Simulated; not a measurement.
Runs of the program on Ti3Nb. It takes space group I4/mmm (No. 139, tetragonal). Conventional cell: a = 3.955 Å, b = 3.955 Å, c = 8.983 Å, α = 90.00°, β = 90.00°, γ = 90.00°. Nb (site symmetry 4/mmm) is surrounded by 12 Ti at 2.80 to 2.99 Å. Ti (site symmetry 4/mmm) has 4 Nb at 2.80 Å and 8 Ti at 2.99 Å as nearest neighbours. Ti (site symmetry -4m2) has 8 Ti at 2.80 to 2.99 Å and 4 Nb at 2.99 Å as nearest neighbours. The cell comes from a database or a generator and needn't be the stable form of this composition.

```tsv
level	cutoff (eV)	gap on the mesh (eV)	pressure (GPa)	relaxed volume (Å³/atom)
r2SCAN	500	none	0.0	(a)
LDA	420	none	0.0	16.27
revPBE	420	none	0.0	17.88
RPBE	420	none	0.0	18.02
BLYP	420	none	0.0	18.02
```

Alike in all rows: task relaxation of cell and atoms; potentials or basis built-in PAW; no spin polarisation; cell relaxed; k mesh 9 × 9 × 9; smearing fermi-dirac 0.05 eV.

Q: Fill in the values left out.

A: (a) 17.47.

Caveats: the plane-wave basis is chosen anew once the cell has moved, so the energies of steps on either side of that aren't comparable; the PAW data sets come from PBE, with cores solved anew for the run's functional, which leaves a small shift of forces and pressure.

A k mesh can miss the band edges, and the runs leave out spin-orbit coupling on Nb.

A gap of «none» marks a metal or a gap under the smearing width.

Wall time of the runs with 4 atoms in the input: revPBE cell relaxation, 32 s; LDA cell relaxation, 34 s; RPBE cell relaxation, 35 s; BLYP cell relaxation, 36 s; r2SCAN cell relaxation, 69 s. They ran on 2 threads of Intel Xeon Platinum 8259CL (Skylake/Cascade Lake). The times give a sense of scale, and aren't a controlled comparison. The hosts were shared with other jobs. The program was a development build.
